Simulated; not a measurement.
**Collinear states of MnCO3**

The calculation used an electronic-structure code, DFT PBE+U, scalar-relativistic, plane waves, PAW.

```cif
data_structure
_symmetry_space_group_name_H-M 'P 1'
_symmetry_Int_Tables_number 1
_cell_length_a 5.8591
_cell_length_b 5.8591
_cell_length_c 5.8591
_cell_angle_alpha 48.124
_cell_angle_beta 48.124
_cell_angle_gamma 48.124
_cell_volume 102.19
loop_
_atom_site_label
_atom_site_type_symbol
_atom_site_fract_x
_atom_site_fract_y
_atom_site_fract_z
_atom_site_occupancy
Mn1 Mn 0.98988 0.98988 0.98988 1
Mn2 Mn 0.48988 0.48988 0.48988 1
C1 C 0.74032 0.74032 0.74032 1
C2 C 0.24032 0.24032 0.24032 1
O1 O 0.24104 0.51014 0.96950 1
O2 O 0.96950 0.24104 0.51014 1
O3 O 0.51014 0.96950 0.24104 1
O4 O 0.46950 0.01014 0.74104 1
O5 O 0.01014 0.74104 0.46950 1
O6 O 0.74104 0.46950 0.01014 1
```

```
plane-wave cutoff                                : 420 eV
Γ-centred k-mesh                                 : 6×6×6
occupation rule                                  : Gaussian smearing, 0.05 eV
U_eff on Löwdin-orthogonalised atomic d orbitals : Mn 7 eV
list of starting moments (μB, in atom order)     : 4 4 0 0 0 0 0 0 0 0
check for lower electronic states after the SCF  : on
```

All runs keep this geometry, which isn't relaxed for the lowest state (largest force there 0.245 eV/Å, pressure 7.4 GPa) and needn't be a stable compound; relaxing each order can shift differences of a few meV. Signs run over the atoms with starting moments. Site moments are spin moments in atom-centred spheres that scale with the neighbour distance. The states are those that the runs reached from these starts; a lower one can exist.

```tsv
start	ends	energy above lowest (meV/atom)	site moments (μB)	gap on mesh (eV)	P (GPa)
ferromagnetic	ferromagnetic	1.32	Mn +4.31 (×2)	3.81	7.5
antiferromagnetic in the cell, signs +-	antiferromagnetic	0.00	Mn +4.31, Mn -4.31	4.41	7.4
```

Cost: 2 runs of about 0.75 core-minutes in all, on AMD EPYC 9R45 (Zen 5) (shared hosts).